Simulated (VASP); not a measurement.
Crystal: VPO5.

```
CELL_PARAMETERS angstrom
6.18454 0.00000 0.00000
0.00000 6.18454 0.00000
0.00000 0.00000 4.21733
ATOMIC_POSITIONS crystal
V 0.50000 0.00000 0.37743
V 0.00000 0.50000 0.62257
P 0.50000 0.50000 0.50000
P 0.00000 0.00000 0.50000
O 0.00000 0.50000 0.24532
O 0.70092 0.51215 0.71200
O 0.50000 0.00000 0.75468
O 0.01215 0.79908 0.71200
O 0.79908 0.98785 0.28800
O 0.51215 0.29908 0.28800
O 0.48785 0.70092 0.28800
O 0.98785 0.20092 0.71200
O 0.29908 0.48785 0.71200
O 0.20092 0.01215 0.28800
```

The cell comes from a database or a generator and needn't be the stable form of this composition.

Base run:

```yaml
Program: VASP 6.6.1
Functional: r2SCAN
Potentials_or_basis: VASP PAW PBE potentials, release 64 (V_sv, P, O)
Cutoff: 520 eV
k_mesh: 4 × 4 × 5
Occupations: fermi-dirac, width 0.02 eV
Spin: no spin polarisation
```

Its results: band gap on the k mesh 1.74 eV, indirect (least direct gap 1.97 eV); pressure -0.5 GPa; largest force 0.336 eV/Å.

The run is repeated on the same cell with these changes: functional from r2SCAN to PBE. What comes out?

Band gap on the k mesh 1.46 eV, indirect (least direct gap 1.70 eV); pressure 5.9 GPa; largest force 0.554 eV/Å.

r2SCAN gives the wider gap, since meta-GGAs in the generalised Kohn-Sham scheme recover part of the derivative discontinuity.

Caveats: an odd mesh through Γ misses points on the zone boundary, where band edges often lie; the PAW data sets were made with another functional, which shifts forces and pressure a little (some runs).

Of two timed runs behind this (inputs of 14 atoms), the shorter needed 4.4 min of wall time and the longer 13 min, on one MPI rank of Intel Xeon Platinum 8259CL (Skylake/Cascade Lake). Launch command: `mpirun -np 1 vasp_std > vasp.out`. The hosts were shared with other jobs.
